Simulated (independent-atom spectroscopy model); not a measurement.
Neutron scattering length density of Tl₃BS₃

Material: Tl₃BS₃, density 6.84 g/cm³ (from a cell in the Crystallography Open Database). Calculated from tabulated bound coherent scattering lengths (real part) and cross sections, with absorption scaled as 1/v; nuclear scattering only.

Wavelength 1.798 Å.

| Quantity | Value |
| --- | --- |
| Scattering length density | 2.30 × 10⁻⁶ Å⁻² |
| Critical q | 0.0107 Å⁻¹ |
| Absorption coefficient | 4.45 cm⁻¹ |
| Incoherent coefficient | 0.0134 cm⁻¹ |
| N × coherent cross section (no crystal structure) | 0.204 cm⁻¹ |
| 1/e length, absorption and incoherent | 2.24 mm |
| X-ray scattering length density at Cu Kα (rₑNΣf₁, Henke) | 46.0 × 10⁻⁶ Å⁻² |
